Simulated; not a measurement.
# Exact exchange in CdHgTe2: computed gaps and pressures at one geometry

```yaml
crystal:
  lattice:
    - [2.32485, 1.34225, 7.57543]
    - [-2.32485, 1.34225, 7.57543]
    - [0.00000, -2.68450, 7.57543]
  atoms:
    - { symbol: Cd, position: [0.99970, 0.99970, 0.99970] }
    - { symbol: Hg, position: [0.50002, 0.50002, 0.50002] }
    - { symbol: Te, position: [0.12474, 0.12474, 0.12474] }
    - { symbol: Te, position: [0.62554, 0.62554, 0.62554] }
```

All runs: unnamed code, plane waves and PAW, scalar-relativistic (no spin–orbit coupling), 4×4×4 k-mesh, Gaussian smearing of 0.05 eV, no spin polarisation. Semilocal reference PBE: gap zero (metallic on this mesh), pressure 1.3 GPa. The hybrids carry no U.

Question: What gap and pressure does HSE06-type hybrid with a screening parameter of 0.15 Å⁻¹ give at this geometry?

Answer: Gap 0.66 eV, pressure -0.1 GPa.

Question: And the other functionals?

Answer: 
| functional | gap | pressure (GPa) | cutoff (eV) | core-seconds |
| --- | --- | --- | --- | --- |
| wPBEh | 0.47 eV | 0.2 | 420 | 280 |
| HSE06 | 0.54 eV | 0.0 | 420 | 250 |
| PBE0-type hybrid with an exact-exchange fraction of 0.15 | 0.56 eV | 0.4 | 420 | 300 |
| HSE06-type hybrid with a screening parameter of 0.15 Å⁻¹ | 0.66 eV | -0.1 | 420 | 240 |
| PBE0 + D4 | 1.11 eV | -1.9 | 420 | 320 |
| HSE06-type hybrid with an exact-exchange fraction of 0.35 and a screening parameter of 0.1 Å⁻¹ | 1.23 eV | -0.6 | 420 | 330 |
| PBE0-type hybrid with an exact-exchange fraction of 0.3 | 1.40 eV | -0.4 | 420 | 320 |

In the PBE0 form the gap grows almost linearly with the exact-exchange fraction, by 0.56 eV for each tenth. HSE06 has the same quarter of exact exchange as PBE0 but screens its long-range part, and its gap is 0.57 eV narrower. On shared hosts the hybrid runs at the reference's cutoff took roughly 19 to 27 times the core time of the semilocal one on the same mesh, with some more bands.

Caveats: core times come from shared hosts and scatter; gaps are read on a coarse mesh; stress loosely converged; the structure was taken from the Materials Project database, whose cells are computed, and wasn't matched to a measured crystal.

Hardware for the timed runs behind this: 4 threads of Arm Neoverse V1. The machines were shared, and the program was a development build.
